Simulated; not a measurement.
**YSi2: LAPW beside PAW**

Does the method matter for YSi2? The same cell, functional and mesh are run with all-electron LAPW, PAW with frozen cores and datasets made for this crystal.

Computed with an electronic-structure code (DFT PBE, scalar-relativistic, unless a step's input says otherwise).

## Step 1: The starting structure

Symmetry: P6/mmm, No. 191, hexagonal system. The conventional cell has a = 3.830 Å, b = 3.830 Å, c = 4.140 Å, α = 90.00°, β = 90.00°, γ = 120.00°. Around Y (site symmetry 6/mmm) lie 12 Si at 3.03 Å. Si (site symmetry -6m2) has 3 Si at 2.21 Å and 6 Y at 3.03 Å as nearest neighbours.

Structure file:

```
Y Si
1.0
     3.83000    0.00000    0.00000
    -1.91500    3.31688    0.00000
     0.00000    0.00000    4.14000
Y Si
1 2
Direct
  0.00000 0.00000 0.00000
  0.33333 0.66667 0.50000
  0.66667 0.33333 0.50000
```

The geometry is a database entry used as it stands. It may stem from high pressure or temperature, or be incomplete, so it serves as a test cell.

Atoms are numbered in the order of the input: Y1, Si2, Si3.

## Step 2: All-electron LAPW

input.yaml

```yaml
crystal:
  lattice:
    - [3.8300011707, 0.0, 0.0]
    - [-1.9150005853, 3.3168783103, 0.0]
    - [0.0, 0.0, 4.14]
  atoms:
    - { symbol: "Y", position: [0.0, 0.0, 0.0] }
    - { symbol: Si, position: [0.3333333333, 0.6666666667, 0.5] }
    - { symbol: Si, position: [0.6666666667, 0.3333333333, 0.5] }
kpoints:
  mp_grid: { grid: [12, 12, 10] }
  band_path:
    path:
      - [0.0, 0.0, 0.0]
      - [0.5, 0.0, 0.0]
      - [0.3333333333, 0.3333333333, 0.0]
      - [0.0, 0.0, 0.0]
      - [0.0, 0.0, 0.5]
      - [0.5, 0.0, 0.5]
      - [0.3333333333, 0.3333333333, 0.5]
      - [0.0, 0.0, 0.5]
      - [0.5, 0.0, 0.5]
    npoints: 8
scf:
  occupations: { method: fermi_dirac, width: 0.08 }
hamiltonian:
  xc: pbe
  pseudopotentials: { kind: all_electron, lapw: { basis_error: 0.0005 } }
output:
  forces: true
  stress: true
  eigenvalues: true
  fatbands: true
  populations: true
  dos: { projected: true, de: 0.2, e_range: [-14, 8] }
```

Standard output:

```text
Y: projections on atomic orbitals take those of the free atom 1s2 2s2 2p6 3s2 3p6 3d10 4s2 4p6 4d1 5s2, of charge +0.00 (hamiltonian.pseudopotentials.projection_atoms)
Si: projections on atomic orbitals take those of the free atom 1s2 2s2 2p6 3s2 3p2, of charge +0.00 (hamiltonian.pseudopotentials.projection_atoms)
LAPW: plane waves up to 8.739 Å⁻¹, error target 5.0e-4 eV per atom; small_component_spin mean_spin; Si in spheres of 1.106 Å, 12 of its electrons in bands, Dirac shells []; Y in spheres of 1.231 Å, 29 of its electrons in bands, Dirac shells []
Engine: dft
Pseudopotentials: kind: all_electron
Pseudopotential: Y, LAPW, valence charge 29, Koelling and Harmon's equation, gaussian nucleus
Pseudopotential: Si, LAPW, valence charge 12, Koelling and Harmon's equation, gaussian nucleus
Functional definition: PBE
  parameter kappa = 0.804
  parameter beta = 0.06672455060314922
  exchange = pbe_x(kappa = kappa, mu = beta*pi^2/3)
  correlation = pbe_c(beta = beta)
Crystal: 3 atoms, lattice volume = 52.593 Å³
Basis set: ecut = 290.9743573066597 eV, 575 PW (Γ), exchange–correlation at level 2
Bands: 32, of which v1, the nominal top of the filled ones, is band 27 counted from 1 (26 counted from 0)
Symmetry: 24 space group operations
Space group: P6/mmm (ITA 191), of the structure as read, at distance tolerance 3.7e-5 Å
k-points: 114 of 1440
Non-local potential: Y, projectors of the file, none
Non-local potential: Si, projectors of the file, none
Initial density: superposition of atomic densities (chi_scale 0.1, normalization cell, long waves kept (reshape's long-wave potential 0.00 eV rms))
Initial wavefunctions: plane waves of lowest kinetic energy (no species holds an atomic orbital)
Functional: x = pbe(κ = 0.804, μ = 0.2195149727645171), c = pbe(β = 0.06672455060314922)
iter 1 solved again at ethr=1.65e-3 eV; its pass at ethr=1.00e-1 eV (dr2=8.77e-1 eV) is discarded
SCF iter   1: F=—  HF=-107905.377425 eV  |F-HF|=—  |Δ(HF+E_count)|=         —  Δρ=2.83e-2  dr2=8.80e-1  ethr=1.65e-3  ⟨swp⟩=2.0  Hψ=24033  notcnv=0
preconditioner: auto → Kerker (q_TF=auto, 2.732 Å⁻¹)  [metal: Δε(μ)=0.003 eV  Ē_g=8.510 eV  σ=0.080 eV  W_gap=0.01  n_scr=20 (ndim 8)  ℏωp=17.0 eV  f_vac=0.000  D(μ)=1.41/eV (n_scr^D=8)]
SCF iter   2: F=—  HF=-107905.232200 eV  |F-HF|=—  |Δ(HF+E_count)|=   1.45e-1  Δρ=1.89e-2  dr2=4.27e-1  ethr=1.65e-3  ⟨swp⟩=2.0  Hψ=10489  notcnv=0
iter 3 solved again at ethr=5.69e-5 eV; its pass at ethr=8.05e-4 eV (dr2=3.02e-2 eV) is discarded
SCF iter   3: F=—  HF=-107905.130075 eV  |F-HF|=—  |Δ(HF+E_count)|=   1.02e-1  Δρ=4.34e-3  dr2=2.99e-2  ethr=5.69e-5  ⟨swp⟩=2.0  Hψ=17860  notcnv=0
SCF iter   4: F=—  HF=-107905.124040 eV  |F-HF|=—  |Δ(HF+E_count)|=         —  Δρ=9.37e-4  dr2=4.62e-4  ethr=5.64e-5  ⟨swp⟩=2.9  Hψ=10785  notcnv=0  defer=1
the basis was enlarged: its passes take 7.6 MiB over the memory plan, 1 of 1 planned eigensolver slots
SCF iter   5: F=—  HF=-107905.122493 eV  |F-HF|=—  |Δ(HF+E_count)|=   1.55e-3  Δρ=3.98e-4  dr2=1.20e-4  ethr=8.73e-7  ⟨swp⟩=3.0  Hψ=10428  notcnv=0
SCF iter   6: F=—  HF=-107905.122472 eV  |F-HF|=—  |Δ(HF+E_count)|=   2.05e-5  Δρ=1.74e-4  dr2=2.05e-5  ethr=2.26e-7  ⟨swp⟩=2.0  Hψ=9923  notcnv=0
SCF iter   7: F=—  HF=-107905.122467 eV  |F-HF|=—  |Δ(HF+E_count)|=   4.98e-6  Δρ=2.92e-5  dr2=7.07e-7  ethr=3.87e-8  ⟨swp⟩=2.3  Hψ=9953  notcnv=0
SCF iter   8: F=—  HF=-107905.122467 eV  |F-HF|=—  |Δ(HF+E_count)|=   3.96e-7  Δρ=1.27e-5  dr2=1.01e-7  ethr=1.33e-9  ⟨swp⟩=2.4  Hψ=9990  notcnv=0
SCF iter   9: F=-107905.122467 eV  HF=-107905.122467 eV  |F-HF|=8.03e-9  |Δ(HF+E_count)|=   5.40e-9  Δρ=3.84e-6  dr2=1.17e-8  ethr=1.91e-10  ⟨swp⟩=2.6  Hψ=10040  notcnv=0
SCF 1 converged in 9 iterations: F = -107905.122467 eV  dr2 = 1.17e-8
NSCF: frozen V_eff on 65 k-points
SCF converged after 9 iterations
Free energy (F): -107905.122467 eV
Harris-Foulkes:  -107905.122467 eV  (|F-HF|=8.03e-9)
Internal energy: -107905.089981 eV  (E = F + TS)
E sigma→0 (E₀):  -107905.106224 eV
Entropy (-TS):   -0.032486 eV (-10.829 meV/atom)
Fermi energy:    14.052587 eV
--- Per-component energies (eV) ---
  E_band       = -5024.806138
  E_kinetic    = 110840.995791
  E_xc         = -4127.130426
  E_electrostatic = -214618.955346  (all electrons and nuclei)
  E_smearing   = -0.032486  (= −TS)
  E_closure    = 0.000000  (closes the sum)
  E_atoms      = -107888.445665  (free atoms, spherical and without spin; not in F)
  Σ components = -107905.122467   (vs F -107905.122467, Δ=0.00e0)
  Basis errors (estimates in eV, not in F): energy 2.6e-4 per atom: plane waves 2.5e-4 (1.4e-4 summed), levels above the bands 9.0e-20, relativity 1.6e-8, radial functions 6.3e-6, core shells 2.1e-13; eigenvalues (radial functions only) 6.4e-6; not estimated: angular momenta, meshes, grids; target (lapw.basis_error) 5.0e-4; muffin-tin radii Si 1.106 Å, Y 1.231 Å
--- Forces (eV/Å), atoms counted from 1 ---
  atom   1  Y     -0.00000000     0.00000000     0.00000000
  atom   2  Si     0.00000000     0.00000000     0.00000000
  atom   3  Si    -0.00000000    -0.00000000    -0.00000000
  max |Σ_I F_I| component: 4.63e-18 eV/Å
--- Stress (GPa, compression-positive) ---
       18.198542       0.000000      -0.000000
        0.000000      18.198542      -0.000000
       -0.000000      -0.000000       1.095004
  P = ⅓ Tr σ = 12.4974 GPa (124.974 kbar)
--- Band table (eV; the first three rows and the last of 114) ---
  k-point 0: bands = ["-349.1977", "-266.9052", "-266.9052", "-266.9040", "-131.5109", "-131.5109", "-131.5098", "-131.5098", "-131.5093", "-120.3255", "-120.3116", "-76.3791", "-76.3791", "-76.3359", "-76.3359", "-76.3343", "-76.3259", "-28.5066", "-8.6182", "-8.4591", "-8.4591", "1.0580", "10.6589", "10.6589", "10.8267", "12.0105", "14.1603", "15.2357", "15.2357", "16.6001", "16.6001", "17.3978"]
  k-point 1: bands = ["-349.1977", "-266.9052", "-266.9052", "-266.9040", "-131.5109", "-131.5109", "-131.5098", "-131.5098", "-131.5093", "-120.3255", "-120.3116", "-76.3791", "-76.3791", "-76.3359", "-76.3359", "-76.3343", "-76.3259", "-28.5062", "-8.6349", "-8.4580", "-8.4580", "1.1362", "10.1673", "10.7109", "10.7109", "12.6665", "14.2259", "14.7548", "14.7548", "17.0243", "17.0243", "17.2584"]
  k-point 2: bands = ["-349.1977", "-266.9052", "-266.9052", "-266.9040", "-131.5109", "-131.5109", "-131.5098", "-131.5098", "-131.5093", "-120.3255", "-120.3116", "-76.3791", "-76.3791", "-76.3359", "-76.3359", "-76.3343", "-76.3259", "-28.5049", "-8.6781", "-8.4552", "-8.4552", "1.3509", "9.1946", "10.8585", "10.8585", "13.6737", "14.0816", "14.0816", "14.4162", "16.2550", "16.2550", "18.4578"]
  k-point 113: bands = ["-349.1977", "-266.9052", "-266.9052", "-266.9040", "-131.5109", "-131.5109", "-131.5098", "-131.5098", "-131.5093", "-120.3186", "-120.3186", "-76.3833", "-76.3575", "-76.3575", "-76.3317", "-76.3301", "-76.3301", "-28.4782", "-8.6734", "-8.6407", "-8.6407", "4.5323", "4.5323", "8.3809", "10.9242", "10.9242", "15.4088", "17.3497", "17.3497", "17.8785", "18.3719", "18.6696"]
--- Löwdin populations: 3 sites ---
  site symbol       q [e]
     0      Y     38.7156
     1     Si     14.0534
     2     Si     14.0534
  spilling = 0.002652 (of n_electrons = 67.000000)
```

Wall time 57 s (1 thread, shared host).

Read from it: pressure 12.50 GPa; no gap.

Levels at the path's labelled points, in eV from the Fermi level:

```csv
point,band 23,band 24,band 25,band 26,band 27,band 28,band 29
Γ,-3.39,-3.39,-3.23,-2.04,0.11,1.18,1.18
M,-9.24,-4.18,-3.39,-2.70,0.30,1.24,2.19
K,-9.32,-6.80,-2.40,-2.40,0.88,0.88,1.70
Γ,-3.39,-3.39,-3.23,-2.04,0.11,1.18,1.18
A,-6.57,-2.68,-2.68,-0.93,-0.93,0.64,0.64
L,-8.32,-4.82,-3.61,-3.36,-0.34,2.69,4.20
H,-9.52,-5.67,-3.13,-3.13,1.36,3.30,3.30
A,-6.57,-2.68,-2.68,-0.93,-0.93,0.64,0.64
L,-8.32,-4.82,-3.61,-3.36,-0.34,2.69,4.20
```

States per cell in windows of 1 eV (zero at the Fermi level; grid of 0.20 eV, so sharp peaks spill over the borders):

```csv
from,to,total,Y 4d,Si 3p,Si 3s
-10,-9,0.18,0.02,0.06,0.09
-9,-8,0.74,0.08,0.35,0.29
-8,-7,0.46,0.05,0.24,0.17
-7,-6,0.43,0.05,0.27,0.10
-6,-5,1.03,0.10,0.78,0.08
-5,-4,1.42,0.16,1.12,0.05
-4,-3,1.80,0.34,1.36,0.01
-3,-2,0.89,0.40,0.44,0.02
-2,-1,0.97,0.57,0.31,0.03
-1,0,1.02,0.39,0.38,0.15
0,1,1.28,0.52,0.44,0.17
1,2,1.86,0.92,0.38,0.21
2,3,2.50,1.31,0.35,0.21
3,4,2.49,1.37,0.42,0.24
4,5,2.54,1.34,0.45,0.24
```

## Step 3: PAW with frozen cores

Edit input.yaml of step 2 so:

```diff
@@ -27,3 +27,3 @@
   xc: pbe
-  pseudopotentials: { kind: all_electron, lapw: { basis_error: 0.0005 } }
+  pseudopotentials: { kind: paw }
 output:
@@ -32,4 +32,5 @@
   eigenvalues: true
-  fatbands: true
+  efg: { contact_densities: true }
   populations: true
+  bader: true
   dos: { projected: true, de: 0.2, e_range: [-14, 8] }
```

Standard output:

```text
Y: output.efg is read without spin–orbit coupling, which moves field gradients at and beside such atoms by some per cent and up to a factor of two; PAW files take it under magnetization.noncollinear and magnetization.spin_orbit
Engine: dft
Pseudopotentials: kind: paw
Pseudopotential: Y, paw, valence charge 11, recommended cutoff 420 eV (normal)
Pseudopotential: Si, paw, valence charge 4, recommended cutoff 420 eV (normal)
Functional definition: PBE
  parameter kappa = 0.804
  parameter beta = 0.06672455060314922
  exchange = pbe_x(kappa = kappa, mu = beta*pi^2/3)
  correlation = pbe_c(beta = beta)
Crystal: 3 atoms, lattice volume = 52.593 Å³
Basis set: ecut = 420 eV, 1033 PW (Γ), exchange–correlation on 54×54×60 points (8 copies of the dense FFT grid, shifted against one another)
Bands: 14, of which v1, the nominal top of the filled ones, is band 10 counted from 1 (9 counted from 0)
Symmetry: 24 space group operations
Space group: P6/mmm (ITA 191), of the structure as read, at distance tolerance 3.7e-5 Å
k-points: 114 of 1440
Non-local potential: Y, projectors of the file, l = 0: 3, l = 1: 2, l = 2: 2, l = 3: 1
Non-local potential: Si, projectors of the file, l = 0: 2, l = 1: 2, l = 2: 2
PAW form: soft (Blöchl's): semilocal exchange-correlation on the pseudo side does not see the compensation charge
PAW one-centre angular grid: Y, 590 points (default); XC on 64 Gauss nodes
PAW one-centre angular grid: Si, 110 points (default); XC on 64 Gauss nodes
Initial density: superposition of atomic densities (neutral atoms: chi_scale 0, normalization atom), corrected by the library's trained network
Initial wavefunctions: pseudopotential atomic-orbital guess
Functional: x = pbe(κ = 0.804, μ = 0.2195149727645171), c = pbe(β = 0.06672455060314922)
SCF iter   1: F=—  HF=-5121.555734 eV  |F-HF|=—  |Δ(HF+E_count)|=         —  Δρ=1.29e-3  dr2=5.58e-4  ethr=1.77e-3  ⟨swp⟩=5.2  Hψ=9379  notcnv=0
preconditioner: auto → none  [metal: Δε(μ)=0.034 eV  Ē_g=7.787 eV  σ=0.080 eV  W_gap=0.11  n_scr=8 (ndim 8)  ℏωp=17.0 eV  f_vac=0.000  D(μ)=1.59/eV (n_scr^D=8)  sad-step TF]
SCF iter   2: F=—  HF=-5121.555474 eV  |F-HF|=—  |Δ(HF+E_count)|=   2.60e-4  Δρ=7.96e-4  dr2=2.25e-4  ethr=2.94e-6  ⟨swp⟩=2.2  Hψ=3447  notcnv=0
SCF iter   3: F=—  HF=-5121.555640 eV  |F-HF|=—  |Δ(HF+E_count)|=   1.66e-4  Δρ=4.38e-4  dr2=3.54e-4  ethr=1.18e-6  ⟨swp⟩=2.3  Hψ=2494  notcnv=0
SCF iter   4: F=—  HF=-5121.555541 eV  |F-HF|=—  |Δ(HF+E_count)|=   9.85e-5  Δρ=1.19e-4  dr2=2.03e-5  ethr=1.18e-6  ⟨swp⟩=2.1  Hψ=2067  notcnv=0
SCF iter   5: F=—  HF=-5121.555554 eV  |F-HF|=—  |Δ(HF+E_count)|=   1.30e-5  Δρ=2.93e-5  dr2=6.72e-7  ethr=1.07e-7  ⟨swp⟩=2.4  Hψ=2185  notcnv=0
SCF iter   6: F=—  HF=-5121.555554 eV  |F-HF|=—  |Δ(HF+E_count)|=   4.02e-8  Δρ=1.10e-5  dr2=2.03e-7  ethr=3.54e-9  ⟨swp⟩=2.1  Hψ=2338  notcnv=0
SCF iter   7: F=-5121.555554 eV  HF=-5121.555554 eV  |F-HF|=1.97e-8  |Δ(HF+E_count)|=   4.93e-8  Δρ=3.74e-6  dr2=2.47e-8  ethr=5.26e-10  ⟨swp⟩=4.3  Hψ=5416  notcnv=0
SCF 1 converged in 7 iterations: F = -5121.555554 eV  dr2 = 2.47e-8
NSCF: frozen V_eff on 65 k-points
SCF converged after 7 iterations
Free energy (F): -5121.555554 eV
Harris-Foulkes:  -5121.555554 eV  (|F-HF|=1.97e-8)
Internal energy: -5121.523052 eV  (E = F + TS)
E sigma→0 (E₀):  -5121.539303 eV
Entropy (-TS):   -0.032502 eV (-10.834 meV/atom)
Fermi energy:    12.205333 eV
--- Per-component energies (eV) ---
  E_band       = -47.492184
  E_kinetic    = 396.734925
  E_local      = -567.875944  (includes V_loc(G=0)·N_el)
  E_nonlocal   = 102.699321
  E_hartree    = 189.594258
  E_xc         = -288.982231
  E_vxc        = -299.696469  (∫ρ·V_xc dr)
  E_paw        = -3851.419245  (= ΣΔE_a)
  E_vpaw       = -58.543722  (= ΣTr[D̂ρ^β])
  E_aug_tail   = 0.000015  (compensation charges beyond the density's cutoff)
  E_ewald      = -1102.274150
  E_smearing   = -0.032502  (= −TS)
  E_closure    = -0.000000  (closes the sum)
  Σ components = -5121.555554   (vs F -5121.555554, Δ=0.00e0)
--- Forces (eV/Å), atoms counted from 1 ---
  atom   1  Y      0.00000000    -0.00000000    -0.00000000
  atom   2  Si    -0.00000000    -0.00000000    -0.00000000
  atom   3  Si     0.00000000     0.00000000     0.00000000
  max |Σ_I F_I| component: 9.25e-17 eV/Å
--- Stress (GPa, compression-positive) ---
       18.253014       0.000000      -0.000000
        0.000000      18.253014      -0.000000
       -0.000000      -0.000000       1.112059
  P = ⅓ Tr σ = 12.5394 GPa (125.394 kbar)
--- PAW observables at the nuclei: V_zz in 10²¹ V/m², potentials from the cell's mean, atoms counted from 1 ---
  atom   1  Y  V_zz =    -0.497190   η = 0.0000   by run symmetry: allowed
            electrostatic potential = -5717.662549 V   contact ρ = 443884.253397 e/Å³
  atom   2  Si V_zz =    -0.716417   η = 0.0000   by run symmetry: allowed
            electrostatic potential = -1364.678691 V   contact ρ = 12809.528192 e/Å³
  atom   3  Si V_zz =    -0.716417   η = 0.0000   by run symmetry: allowed
            electrostatic potential = -1364.678691 V   contact ρ = 12809.528192 e/Å³
--- Band table (eV; the first three rows and the last of 114) ---
  k-point 0: bands = ["-30.3518", "-10.4641", "-10.3049", "-10.3049", "-0.7875", "8.8130", "8.8130", "8.9825", "10.1623", "12.3180", "13.3875", "13.3875", "14.7516", "14.7516"]
  k-point 1: bands = ["-30.3513", "-10.4808", "-10.3038", "-10.3038", "-0.7093", "8.3223", "8.8650", "8.8650", "10.8190", "12.3837", "12.9067", "12.9067", "15.1766", "15.1766"]
  k-point 2: bands = ["-30.3501", "-10.5240", "-10.3010", "-10.3010", "-0.4944", "7.3492", "9.0126", "9.0126", "11.8261", "12.2335", "12.2335", "12.5741", "14.4069", "14.4069"]
  k-point 113: bands = ["-30.3234", "-10.5193", "-10.4865", "-10.4865", "2.6878", "2.6878", "6.5356", "9.0785", "9.0785", "13.5584", "15.5035", "15.5035", "16.0316", "16.5188"]
--- Löwdin populations: 3 sites ---
  site symbol       q [e]
     0      Y     10.7032
     1     Si      4.0549
     2     Si      4.0549
  spilling = 0.009841 (of n_electrons = 19.000000)
--- Bader charges: 3 sites ---
  site symbol  charge [e]  shift [e]
     0      Y      1.4676     0.0000
     1     Si     -0.7341     0.0000
     2     Si     -0.7334     0.0000
  estimated error of the sums over rays = 5.4e-4 e
```

Run time: 22 s. Hardware: 1 thread, shared host.

This run gives: pressure 12.54 GPa; no gap; Vzz Y1 -0.50 (η = 0.00), Si2 -0.72 (η = 0.00) (10²¹ V/m²).

```csv
atom,Bader charge (e),basin volume (Å³)
Y1,+1.47,15.55
Si2,-0.73,18.53
```

[end of part 1 of 2]
